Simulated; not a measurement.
# SnP: the cost of one run

Method: DFT PBE, scalar-relativistic.

## Step 1: The structure to begin with

Symmetry: I4mm, No. 107, tetragonal system. The conventional cell has a = 3.831 Å, b = 3.831 Å, c = 5.963 Å, α = 90.00°, β = 90.00°, γ = 90.00°. Around Sn (site symmetry 4mm) lie 5 P at 2.55 to 2.74 Å. Around P (site symmetry 4mm) lie 5 Sn at 2.55 to 2.74 Å.

Structure file:

```
CELL_PARAMETERS angstrom
-1.91550 1.91550 2.98150
1.91550 -1.91550 2.98150
1.91550 1.91550 -2.98150
ATOMIC_POSITIONS crystal
Sn 0.00000 0.00000 0.00000
P 0.42800 0.42800 0.00000
```

The cell is a deposited one (Crystallography Open Database entry 4343767); the temperature and pressure of the measurement aren't taken into account, and nothing was relaxed.

Atoms are numbered in the order of the input: Sn1, P2.

## Step 2: Full-potential LAPW

Input file input.yaml:

```yaml
crystal:
  lattice:
    - [-1.9155, 1.9155, 2.9815]
    - [1.9155, -1.9155, 2.9815]
    - [1.9155, 1.9155, -2.9815]
  atoms:
    - { symbol: Sn, position: [0.0, 0.0, 0.0] }
    - { symbol: P, position: [0.428, 0.428, 0.0] }
kpoints:
  mp_grid: { grid: [13, 13, 13] }
  band_path:
    path:
      - [0.0, 0.0, 0.0]
      - [0.0, 0.0, 0.5]
      - [0.25, 0.25, 0.25]
      - [0.0, 0.5, 0.0]
      - [0.0, 0.0, 0.0]
      - [0.5, 0.5, -0.5]
      - [0.3531893066, 0.6468106934, -0.3531893066]
      - [-0.3531893066, 0.3531893066, 0.3531893066]
      - [0.0, 0.0, 0.0]
    npoints: 14
scf:
  occupations: { method: fermi_dirac, width: 0.05 }
hamiltonian:
  xc: pbe
  pseudopotentials: { kind: all_electron, lapw: { basis_error: 0.0005 } }
output:
  forces: true
  stress: true
  eigenvalues: true
  fatbands: true
  populations: true
  dos: { projected: true, de: 0.2, e_range: [-14, 8] }
```

Run with:

```
> dft run input.yaml --threads 1 --pin off --max-ram 2048MiB --backend cpu --events-out ev --progress --plain --runs-dir out
```

Q: Estimate wall time and peak memory on 1 thread of Arm Neoverse V2, shared host.

About 76 s, with a peak of 0.54 GiB.
